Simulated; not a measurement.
ZrO2:

```
Zr O
1.0
     5.42060    0.00000    0.00000
    -1.93807    5.06841    0.00000
    -1.70992   -2.48582    4.88659
Zr O
3 6
Direct
  0.50000 0.00000 0.00000
  0.68254 0.81711 0.49966
  0.31746 0.18289 0.50034
  0.32644 0.82661 0.23045
  0.87397 0.03165 0.28554
  0.46460 0.62533 0.71211
  0.12603 0.96835 0.71446
  0.53540 0.37467 0.28789
  0.67356 0.17339 0.76955
```

The cell comes from a database or a generator and needn't be the stable form of this composition.

Base run:

- Program: an electronic-structure code
- Functional: r2SCAN
- Potentials or basis: all-electron LAPW, scalar-relativistic
- Cutoff: 335 eV
- Density cutoff: 1340 eV
- Basis error allowed: 0.002 eV/atom
- k mesh: 6 × 6 × 6
- Occupations: fermi-dirac, width 0.05 eV
- Spin: no spin polarisation

Its results: band gap on the k mesh 4.58 eV, indirect (least direct gap 4.99 eV); pressure -0.3 GPa; largest force 0.026 eV/Å.

Question: The run is repeated on the same cell with these changes: functional from r2SCAN to PBEsol. What comes out?

Answer: Band gap on the k mesh 4.01 eV, indirect (least direct gap 4.40 eV); pressure -2.3 GPa; largest force 0.139 eV/Å.

r2SCAN gives the wider gap, since meta-GGAs in the generalised Kohn-Sham scheme recover part of the derivative discontinuity.

A k mesh can miss the band edges.

Not every run made on this cell is shown here.

Wall time of the runs with 9 atoms in the input: r2SCAN band structure, 3 min; PBEsol band structure, 3.2 min. They ran on 8 threads of Intel Xeon at 2.5 GHz (Skylake/Cascade Lake). Launch command: `dft run input.yaml --threads 8 --pin off --max-ram 24576MiB --backend cpu --events-out ev --progress --plain --runs-dir out`. This isn't a like-for-like benchmark. The hosts were shared, and the program was a development build.
